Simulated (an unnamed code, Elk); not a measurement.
## Where the states of CeMg lie

```
Ce Mg
1.0
     3.83872    0.00000    0.00000
     0.00000    3.83872    0.00000
     0.00000    0.00000    3.83872
Ce Mg
1 1
Cartesian
  1.9194 1.9194 1.9194
  0.0000 0.0000 0.0000
```

Structure from Materials Project entry mp-1062 (possibly hypothetical), not relaxed further.

Semilocal functionals without a Hubbard term describe localised f shells poorly; where the shell is localised, the real material differs.

Spin–orbit coupling is left out, though it moves levels of the heavy atoms by tenths of an eV or more.

The calculation used DFT, PBE, all-electron APW+lo, Dirac cores, scalar-relativistic bands in Elk 11.2.3 with local patches.

The runs use a Γ-centred 8×8×8 k mesh, Fermi–Dirac smearing of 0.0816 eV, R·Kmax = 8 on the mean sphere radius, lmax = 10, no spin polarisation; Elk's stock basis has no local orbital for empty d or f shells, so empty levels can lie too high; the unnamed code's LAPW agrees with Elk's plain run of this crystal in finding no gap (where the two part, Elk's levels and gaps are left out).

Which of the resolved shells contributes most within 0.3 eV of the Fermi level?

Ce f, with 84 % of all states there; Ce d follows with 4 %.

Tabulate the density of states.

States per eV and cell, averaged over 0.4 eV, from -5.1 to 6.6 eV, with energies (bin centres) from the Fermi level; empty bins are left out. The partial columns, the largest 4 alone, are parts inside the muffin-tin spheres by angular momentum, or the part between the spheres (interstitial), summed over atoms of an element.
```
E (eV)  total   Ce f  interstitial  Ce d  Mg p
  -5.0   0.01   0.00          0.01  0.00  0.00
  -4.7   0.09   0.00          0.07  0.00  0.00
  -4.3   0.20   0.00          0.15  0.00  0.00
  -3.9   0.30   0.00          0.22  0.00  0.00
  -3.5   0.42   0.00          0.30  0.01  0.01
  -3.1   0.70   0.00          0.49  0.04  0.01
  -2.7   1.73   0.01          1.14  0.20  0.02
  -2.3   1.44   0.01          0.93  0.20  0.02
  -2.0   0.38   0.01          0.24  0.06  0.01
  -1.6   0.48   0.01          0.31  0.07  0.03
  -1.2   1.64   0.09          1.03  0.30  0.10
  -0.8   2.79   0.29          1.64  0.55  0.15
  -0.4   3.01   0.80          1.40  0.61  0.10
   0.0   8.82   6.81          1.33  0.52  0.07
   0.4  22.29  19.91          1.59  0.62  0.06
   0.7   7.04   5.74          0.78  0.40  0.06
   1.1   1.84   0.49          0.73  0.48  0.07
   1.5   2.42   0.38          1.03  0.85  0.08
   1.9   2.48   0.21          1.09  1.01  0.09
   2.3   2.62   0.16          1.16  1.09  0.08
   2.7   2.50   0.11          1.09  1.12  0.05
   3.1   2.04   0.09          0.88  0.90  0.03
   3.4   1.36   0.04          0.58  0.63  0.02
   3.8   0.67   0.01          0.27  0.35  0.01
   4.2   0.32   0.01          0.15  0.10  0.01
   4.6   0.43   0.03          0.23  0.07  0.02
   5.0   0.73   0.05          0.34  0.21  0.05
   5.4   1.94   0.08          0.73  0.88  0.12
   5.8   2.04   0.06          0.69  1.05  0.11
   6.1   1.22   0.04          0.47  0.51  0.07
   6.5   1.99   0.09          0.93  0.60  0.10
```

Wall time of the runs with 2 atoms in the input: unnamed code, 23 s. They ran on one thread (processor not recorded). The unnamed code was a development build.
